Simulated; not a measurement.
The system is CS2.

```xyz
6
Lattice="3.6458 -2.9943 0.0000 3.6458 2.9943 0.0000 0.0000 0.0000 9.8513" Properties=species:S:1:pos:R:3 pbc="T T T"
S     3.6458    1.9073    8.7368
S     3.6458    1.0871    3.8111
S     3.6458   -1.0871    6.0401
S     3.6458   -1.9073    1.1145
C     3.6458    0.0000    4.9256
C     0.0000    0.0000    0.0000
```

The cell comes from a database or a generator and needn't be the stable form of this composition.

| Quantity | Value |
| --- | --- |
| Program | unnamed code |
| Task | relaxation of cell and atoms |
| Functional | PBEsol |
| Dispersion | D3(BJ)-ATM |
| Potentials or basis | built-in PAW |
| Cutoff | 420 eV (not typed: the program's choice for these potentials) |
| k mesh | 6 × 6 × 3 |
| Occupations | fermi-dirac, width 0.05 eV |
| Spin | no spin polarisation |

At the start: volume 35.85 Å³/atom.

Question: Where does the relaxation end?

Answer: It ends after 15 steps and the volume is 23.01 Å³/atom (-35.8 %); space group Cmce (No. 64, to 0.05 Å).

Step by step:
| step | energy change (eV) | largest force (eV/Å) | volume (Å³) |
| --- | --- | --- | --- |
| 1 | 0.0000 | 0.0953 | 215.09 |
| 2 | -0.0650 | 0.0983 | 200.28 |
| 3 | -0.1848 | 0.3103 | 173.68 |
| 4 | -0.2782 | 0.0347 | 151.71 |
| 5 | -0.2982 | 0.2924 | 135.14 |
| 6 | -0.3038 | 0.2162 | 140.24 |
| 7 | -0.3061 | 0.1214 | 140.09 |
| 8 | -0.3084 | 0.0011 | 139.25 |
| 9 | -0.3087 | 0.0388 | 138.76 |
| 10 | -0.3087 | 0.1150 | 139.20 |
| 11 | -0.3093 | 0.0016 | 139.30 |
| 12 | -0.3022 | 0.0007 | 139.30 |
| 13 | -0.3029 | 0.0033 | 138.33 |
| 14 | -0.3030 | 0.0005 | 138.08 |
| 15 | -0.3025 | 0.0005 | 138.08 |

Final structure:
```
CELL_PARAMETERS angstrom
2.92503 -2.61608 0.00000
2.92503 2.61608 0.00000
0.00000 0.00000 9.02253
ATOMIC_POSITIONS crystal
S 0.19885 0.80115 0.87137
S 0.30115 0.69885 0.37137
S 0.69885 0.30115 0.62863
S 0.80115 0.19885 0.12863
C 0.50000 0.50000 0.50000
C 0.00000 0.00000 0.00000
```

Caveat: the volume moved by over 15 %; the plane-wave basis is chosen anew once the cell has moved, so the energies of steps on either side of that aren't comparable; the PAW data sets come from PBE, with cores solved anew for the run's functional, which leaves a small shift of forces and pressure.

Cost: a run of the calculation behind this (6 atoms in its input) took 1.8 min of wall time on one thread of Intel Xeon at 2.3 GHz, with a peak memory of 0.51 GiB. The command was `dft run input.yaml --threads 1 --pin off --max-ram 3584MiB --backend cpu --events-out ev --progress --plain --runs-dir out`. The host was shared, and the program was a development build.
